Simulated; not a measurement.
Runs of the program on HfPd. The structure is cubic, space group Pm-3m (No. 221). The conventional cell has a = 3.306 Å, b = 3.306 Å, c = 3.306 Å, α = 90.00°, β = 90.00°, γ = 90.00°. Around Hf (site symmetry m-3m) lie 8 Pd at 2.86 Å. Pd (site symmetry m-3m) is surrounded by 8 Hf at 2.86 Å. The cell comes from a database or a generator and needn't be the stable form of this composition.

```csv
task,level,cell,smearing,gap on the mesh (eV),pressure (GPa),relaxed volume (Å³/atom)
relaxation of cell and atoms,RPBE+D3(BJ),relaxed,fermi-dirac 0.05 eV,-,0.0,15.43
relaxation of cell and atoms,PBEsol+D3(BJ),relaxed,fermi-dirac 0.05 eV,-,0.0,(a)
single point,PBE,as given,gaussian 0.026 eV,none,3.9,-
single point,PBE,as given,gaussian 0.015 eV,none,3.9,-
single point,PBE,as given,gaussian 0.024 eV,none,3.9,-
single point,PBE,as given,gaussian 0.018 eV,none,3.9,-
single point,PBE,as given,gaussian 0.023 eV,none,3.9,-
single point,PBE,as given,gaussian 0.022 eV,none,3.9,-
```

Alike in all rows: potentials or basis built-in PAW; no spin polarisation; k mesh 8 × 8 × 8; cutoff (eV) 420.

Task: Fill in the values left out.

Result: (a) 17.21.

Caveats: the plane-wave basis is chosen anew once the cell has moved, so the energies of steps on either side of that aren't comparable (some runs); the PAW data sets come from PBE, with cores solved anew for the run's functional, which leaves a small shift of forces and pressure (some runs).

A k mesh can miss the band edges, and the runs leave out spin-orbit coupling on Hf, Pd.

A gap of «none» marks a metal or a gap under the smearing width.

Wall-clock times with 2 atoms in the input: PBE single point (6 runs), 1.1 to 1.4 s each; RPBE+D3(BJ) cell relaxation, 5.3 s; PBEsol+D3(BJ) cell relaxation, 6.6 s. They ran on 2 threads of Arm Neoverse V1. Launch command: `dft run input.yaml --threads 2 --pin off --max-ram 5632MiB --backend cpu --events-out ev --progress --plain --runs-dir out`. The times give a sense of scale, and aren't a controlled comparison. The hosts were shared, and the program was a development build.
